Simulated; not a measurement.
Clean, relaxed (001) surface of Mg, space group P6_3/mmc (No. 194) (top face towards +c; atoms held fixed, by place in the list: 1, 2):

```xyz
4
Lattice="3.1882 0.0000 0.0000 -1.5941 2.7611 0.0000 0.0000 0.0000 24.6627" Properties=species:S:1:pos:R:3 pbc="T T T"
Mg    1.5941    0.9204    8.5000
Mg    0.0000    1.8407   11.0542
Mg    1.5941    0.9204   13.5713
Mg    0.0000    1.8407   16.1680
```

Method: DFT PBEsol, scalar-relativistic, plane waves, PAW. Settings: cutoff 420 eV, Γ-centred mesh 9×9×1 on the computed 4-atom cell, Gaussian smearing of 0.10 eV; no spin polarisation. A dipole correction removes the field between periodic images along c.

Pt (atom) is adsorbed on the top face, one adsorbate per 8.8 Å², and relaxed from 3 starting sites (fractions of a and b). E_ads counts from the clean slab and the free adsorbate (spin-polarised where it has unpaired electrons); negative means bound. Heights count from the highest slab atom after relaxation. Δφ is the top face's. Δp counts per cell along +c. Bonded neighbours lie within 1.25 times the sum of covalent radii (1.35 for H) and, on that scale, within 12 % of the closest. With the adsorbate the cell is lengthened along c to keep the vacuum.

| start | ends at | E_ads (eV) | height (Å) | shortest contact | Δφ (eV) | Δp (e·Å) |
| --- | --- | --- | --- | --- | --- | --- |
| top (Mg) at (0.33, 0.67) | (0.33, 0.67), 1 bonded neighbour (Mg) | -5.25 | 2.42 | Pt–Mg 2.42 Å | +1.56 | -0.084 |
| hollow (Mg-Mg-Mg) at (0.00, 0.00) | (0.00, 0.00), 3 bonded neighbours (Mg) | -6.24 | 1.82 | Pt–Mg 2.59 Å | +1.10 | -0.058 |
| bridge (Mg-Mg) at (0.83, 0.67) | (0.67, 0.35), 3 bonded neighbours (Mg) | -6.25 | 1.81 | Pt–Mg 2.58 Å | +1.07 | -0.058 |

Among the sites tried, the lowest end comes from the bridge (Mg-Mg) at (0.83, 0.67) start; the hollow (Mg-Mg-Mg) at (0.00, 0.00) start ended within 0.02 eV of it, though not always at the same place; other sites may lie lower.

Each end is the local minimum or symmetric point that its start leads to. The slab is only 7.7 Å thick, so the energies aren't converged with thickness.

For at least one of the starts the bottom face's work function also shifts by over 0.1 eV: the slab is too thin to screen the adsorbate, so the work functions aren't converged with thickness.

The adsorbed runs have no spin polarisation, so weakly bound open-shell ends lie too high.

Wall times, where recorded: PBEsol cell relaxation (2 atoms), 2.3 s on 4 threads of AMD EPYC 9R45 (Zen 5); PBEsol relaxation (4 runs, 4 to 5 atoms), 11 s to 2.7 min each on one thread (processor not recorded); PBEsol single point, 7.2 min on one thread (processor not recorded). Each time covers all that its run computed. Some hosts were shared, and the program was a development build.
